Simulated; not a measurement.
**InHO2: settings compared**

Run with:

```bash
dft run input.yaml --threads 1 --pin off --max-ram 2560MiB --backend cpu --events-out ev --progress --plain --runs-dir out
```

input.yaml:

```yaml
crystal:
  lattice:
    - [5.241075, 0.0, 0.0]
    - [0.0, 4.543594, 0.0]
    - [0.0, 0.0, 3.258235]
  atoms:
    - { symbol: H, position: [0.52, 0.213, 0.0] }
    - { symbol: H, position: [0.02, 0.787, 0.5] }
    - { symbol: O, position: [0.636, 0.018, 0.0] }
    - { symbol: O, position: [0.136, 0.982, 0.5] }
    - { symbol: O, position: [0.362, 0.478, 0.0] }
    - { symbol: O, position: [0.862, 0.522, 0.5] }
    - { symbol: In, position: [0.0, 0.26438, 0.0] }
    - { symbol: In, position: [0.5, 0.73562, 0.5] }
  symmetry: { tolerance: 0.0003 }
kpoints:
  mp_grid: { grid: [4, 4, 6], shift: [0, 0, 0] }
magnetization:
  spin_polarized: false
scf:
  occupations: { method: fermi_dirac, width: 0.0186 }
hamiltonian:
  pseudopotentials: { kind: paw }
  xc: pbe
basis:
  ecutwfc: 420
output:
  forces: true
  stress: true
  eigenvalues: true
  write_density: true
  write_potential: true
  elf: true
  volumetric_format: npy
```

Origin of the cell: a database entry, scaled a little.

Output of this run (shortened):

```
SCF iter   1: F=—  HF=-13498.068916 eV  Δρ=1.14e-3  dr2=3.06e-4
SCF iter   2: F=—  HF=-13498.069684 eV  Δρ=5.27e-4  dr2=5.67e-5  defer=95
SCF iter   3: F=—  HF=-13498.069919 eV  Δρ=2.32e-4  dr2=1.36e-5  defer=95
SCF iter   4: F=—  HF=-13498.069979 eV  Δρ=6.62e-5  dr2=2.28e-6  defer=95
SCF iter   5: F=—  HF=-13498.069980 eV  Δρ=1.96e-5  dr2=2.21e-7  defer=95
SCF iter   6: F=-13498.069980 eV  HF=-13498.069980 eV  Δρ=7.50e-6  dr2=3.27e-8
SCF 1 converged in 6 iterations: F = -13498.069980 eV  dr2 = 3.27e-8
SCF converged after 6 iterations
Free energy (F): -13498.069980 eV
Harris-Foulkes:  -13498.069980 eV  (|F-HF|=3.65e-8)
Internal energy: -13498.069980 eV  (E = F + TS)
E sigma→0 (E₀):  -13498.069980 eV
Fermi energy:    8.911073 eV
--- Per-component energies (eV) ---
  E_band       = -29.389764
  E_kinetic    = 1224.110004
  E_local      = -3376.609054  (includes V_loc(G=0)·N_el)
  E_nonlocal   = 939.268899
  E_hartree    = 1275.892338
  E_xc         = -741.522590
  E_vxc        = -596.658773  (∫ρ·V_xc dr)
  E_paw        = -8957.138932  (= ΣΔE_a)
  E_vpaw       = -771.294066  (= ΣTr[D̂ρ^β])
  E_aug_tail   = 0.007664  (compensation charges beyond the density's cutoff)
  E_ewald      = -3862.078310
  E_smearing   = -0.000000  (= −TS)
  Σ components = -13498.069980   (vs F -13498.069980, Δ=0.00e0)
--- Forces (eV/Å), atoms counted from 1 ---
  atom   1  H      0.048829    -0.308859    -0.000000
  atom   2  H      0.048829     0.308859    -0.000000
  atom   3  O     -0.226357     0.679346     0.000000
  atom   4  O     -0.226357    -0.679346     0.000000
  atom   5  O      0.176251    -0.299143    -0.000000
  atom   6  O      0.176251     0.299143    -0.000000
  atom   7  In     0.001297     0.150437    -0.000000
  atom   8  In     0.001297    -0.150437    -0.000000
  max |Σ_I F_I| component: 4.17e-5 eV/Å
--- Stress (GPa, compression-positive) ---
        9.863312      -0.000000      -0.000000
       -0.000000       7.630385       0.000000
       -0.000000       0.000000      11.565069
  P = ⅓ Tr σ = 9.6863 GPa (96.863 kbar)
```

The same input was run again with these changes:

1. `accuracy` default → low
2. `scf.initial_density.chi_scale` default → 0.1; `scf.mixing.algorithm` default → anderson; `scf.mixing.beta` default → 0.2; `scf.mixing.ndim` default → 16; `hamiltonian.pseudopotentials` { kind: paw } → { kind: paw, source: jth }
3. `kpoints.mp_grid.grid` [4, 4, 6] → [3, 3, 4]; `magnetization` { spin_polarized: false } → { spin_polarized: true } (starts: random); typed moments: H1 -2, H2 -2, O3 1, O4 -4, O5 -4, O6 -0.5, In7 4, In8 -4
4. `kpoints.mp_grid.grid` [4, 4, 6] → [2, 2, 3]

```json
{"run": "base", "end": "converged", "SCF iterations": "6", "P (GPa)": "9.69", "max force component (eV/Å)": "0.679", "gap on mesh (eV)": "2.25", "moment (μB)": "–", "ΔE(σ→0) (meV/atom)": "0"}
{"run": "1", "end": "converged", "SCF iterations": "6", "P (GPa)": "9.69", "max force component (eV/Å)": "0.679", "gap on mesh (eV)": "2.25", "moment (μB)": "–", "ΔE(σ→0) (meV/atom)": "0.00"}
{"run": "2", "end": "converged", "SCF iterations": "10", "P (GPa)": "9.71", "max force component (eV/Å)": "0.546", "gap on mesh (eV)": "2.20", "moment (μB)": "–", "ΔE(σ→0) (meV/atom)": "–"}
{"run": "3", "end": "converged", "SCF iterations": "17", "P (GPa)": "9.66", "max force component (eV/Å)": "0.681", "gap on mesh (eV)": "2.25", "moment (μB)": "0.00", "ΔE(σ→0) (meV/atom)": "1.16"}
{"run": "4", "end": "converged", "SCF iterations": "6", "P (GPa)": "9.61", "max force component (eV/Å)": "0.689", "gap on mesh (eV)": "2.24", "moment (μB)": "–", "ΔE(σ→0) (meV/atom)": "8.64"}
```

Energies are compared only where functional, datasets, charge and starting cell are the same.

Not properties of the system: run 4 (too coarse or loose: `kpoints.mp_grid.grid` = [2, 2, 3]).

Run 2: the cutoff lies below the datasets' advice.
Run 3: a starting moment was lost.

The base run took 4.6 s of wall time on 1 CPU thread(s) of a shared host, from the program's own first density.
